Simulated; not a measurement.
Crystal: BiBrO.

```
CELL_PARAMETERS angstrom
3.91600 0.00000 0.00000
0.00000 3.91600 0.00000
0.00000 0.00000 8.07700
ATOMIC_POSITIONS crystal
Bi 0.50000 0.00000 0.84600
Bi 0.00000 0.50000 0.15400
Br 0.50000 0.00000 0.34700
Br 0.00000 0.50000 0.65300
O 0.50000 0.50000 0.00000
O 0.00000 0.00000 0.00000
```

* Program: an electronic-structure code
* Task: relaxation of cell and atoms
* Functional: LDA
* Potentials or basis: built-in PAW
* Cutoff: 420 eV (not typed: the program's choice for these potentials)
* k mesh: 7 × 7 × 4
* Occupations: fermi-dirac, width 0.05 eV
* Spin: no spin polarisation

At the start: volume 20.64 Å³/atom.

Task: Where does the relaxation end?

Result: It ends after 10 steps and the volume is 19.83 Å³/atom (-4.0 %); space group P4/nmm (No. 129, to 0.05 Å).

The path:
```csv
step,energy change (eV),largest force (eV/Å),volume (Å³)
1,0.0000,0.1919,123.86
2,-0.0247,0.2111,117.89
3,-0.0399,0.0433,120.13
4,-0.0409,0.0051,119.84
5,-0.0422,0.0104,119.32
6,-0.0424,0.0100,119.29
7,-0.0424,0.0014,119.28
8,-0.0348,0.0002,119.28
9,-0.0356,0.0005,118.95
10,-0.0350,0.0005,118.95
```

Final structure:
```
Bi Br O
1.0
     3.88260    0.00000    0.00000
     0.00000    3.88260    0.00000
     0.00000    0.00000    7.89084
Bi Br O
2 2 2
Direct
  0.50000 0.00000 0.84250
  0.00000 0.50000 0.15750
  0.50000 0.00000 0.34817
  0.00000 0.50000 0.65183
  0.50000 0.50000 0.00000
  0.00000 0.00000 0.00000
```

Caveat: the plane-wave basis is chosen anew once the cell has moved, so the energies of steps on either side of that aren't comparable; the pressure holds a Pulay correction of +0.3 GPa for the finite cutoff; the PAW data sets come from PBE, with cores solved anew for the run's functional, which leaves a small shift of forces and pressure.

Timing: the LDA cell relaxation behind this (6 atoms in its input) took 35 s (wall time) on 2 threads of Arm Neoverse V1, with a peak memory of 0.43 GiB. Launch command: `dft run input.yaml --threads 2 --pin off --max-ram 5632MiB --backend cpu --events-out ev --progress --plain --runs-dir out`. The host was shared with other jobs. The program was a development build.
